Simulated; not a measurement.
Runs of the program on LaCoO3. The structure is trigonal, space group R-3c (No. 167). Conventional cell: a = 5.421 Å, b = 5.421 Å, c = 12.985 Å, α = 90.00°, β = 90.00°, γ = 120.00°. La (site symmetry 32) is surrounded by 9 O at 2.43 to 2.69 Å. Around Co (site symmetry -3) lie 6 O at 1.92 Å. O (site symmetry 2) is surrounded by 2 Co at 1.92 Å.

```tsv
task	level	cell	cutoff (eV)	smearing	points for each segment of the path	gap on the mesh (eV)	pressure (GPa)	moment (μB)	relaxed volume (Å³/atom)	largest force (eV/Å)
band structure	RPBE	as given	420	fermi-dirac 0.05 eV	10	none	(c)	0.02	-	(b)
single point	PBE	as given	420	gaussian 0.013 eV	-	none	4.2	0.00	-	0.19
single point	PBE	as given	420	gaussian 0.011 eV	-	none	4.2	0.00	-	0.19
relaxation of cell and atoms	RPBE	relaxed	420	fermi-dirac 0.05 eV	-	none	0.0	3.01	11.80	-
band structure	r2SCAN	as given	500	fermi-dirac 0.05 eV	10	0.65	1.8	0.00	-	-
single point	PBE	as given	420	gaussian 0.014 eV	-	none	4.2	0.00	-	0.19
relaxation of cell and atoms	PBEsol+D4	relaxed	420	fermi-dirac 0.05 eV	-	-	0.0	1.04	(a)	-
single point	PBE	as given	420	gaussian 0.012 eV	-	none	4.2	0.00	-	0.19
```

Alike in all rows: potentials or basis built-in PAW; spin collinear, ferromagnetic start; k mesh 6 × 6 × 6.

Problem. Fill in the values left out.

Solution. (a) 10.70; (b) 0.21; (c) 9.3.

Caveats: semilocal functionals often make such compounds metallic where correlation or magnetic order opens a gap, which also shifts bond lengths (some runs); the starting moments weren't kept (some runs); the PAW data sets come from PBE, with cores solved anew for the run's functional, which leaves a small shift of forces and pressure (some runs); spin-orbit coupling is left out, which moves the levels of the heavy elements (some runs); the plane-wave basis is chosen anew once the cell has moved, so the energies of steps on either side of that aren't comparable (some runs); the magnetic or orbital state may not be the lowest (some runs).

A k mesh can miss the band edges, and the runs leave out spin-orbit coupling on La.

A gap of «none» marks a metal or a gap under the smearing width.

Wall times with 10 atoms in the input: RPBE cell relaxation, 2.3 min; PBEsol+D4 cell relaxation, 3.9 min; PBE single point (4 runs), 7.6 to 9.3 min each; RPBE band structure, 9.4 min; r2SCAN band structure, 16 min. They ran on 4 threads of Intel Xeon at 2.7 GHz. Launch command: `dft run input.yaml --threads 4 --pin off --max-ram 11264MiB --backend cpu --events-out ev --progress --plain --runs-dir out`. The times give a sense of scale, and aren't a controlled comparison. The hosts were shared, and the program was a development build.
